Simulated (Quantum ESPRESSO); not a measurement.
# Zn: single point with HCTH

Crystal: Zn.

```
Zn
1.0
    -1.59358    1.77662    1.74602
     1.50392   -1.50664    1.38638
     1.54411    1.45717   -1.47605
Zn
1
Cartesian
  0.0000 0.0000 0.0000
```

* Program: Quantum ESPRESSO 7.5
* Task: single point
* Functional: HCTH
* Potentials or basis: PseudoDojo 0.5 SR PBE stringent
* Cutoff: 1143 eV
* Density cutoff: 4572 eV
* k mesh: 11 × 12 × 12
* Occupations: fermi-dirac, width 0.136 eV
* Spin: no spin polarisation

```
Band gap on the k mesh : none (metal or under the smearing width)
```

Levels at points of the mesh, in eV from the Fermi level:
```csv
k point,band 6,band 7,band 8,band 9,band 10,band 11,band 12,band 13,band 14,band 15
"(0.00, 0.00, 0.00)",-8.57,-8.41,-8.00,-7.77,-7.73,14.28,17.80,19.01,19.27,21.24
"(0.00, 0.00, -0.50)",-8.61,-7.80,-7.76,-7.48,-2.42,-0.67,8.76,12.76,15.79,19.53
"(0.00, -0.50, 0.00)",-8.63,-7.79,-7.77,-7.44,-2.06,-0.01,8.24,12.28,14.31,18.15
"(0.00, -0.50, -0.50)",-8.40,-7.98,-7.87,-7.35,-1.73,0.64,9.90,13.22,14.19,16.78
```

Wall time 2.7 min on 1 thread of Intel(R) Xeon(R) Platinum 8488C (Sapphire Rapids) (shared host), peak memory 0.3 GiB.
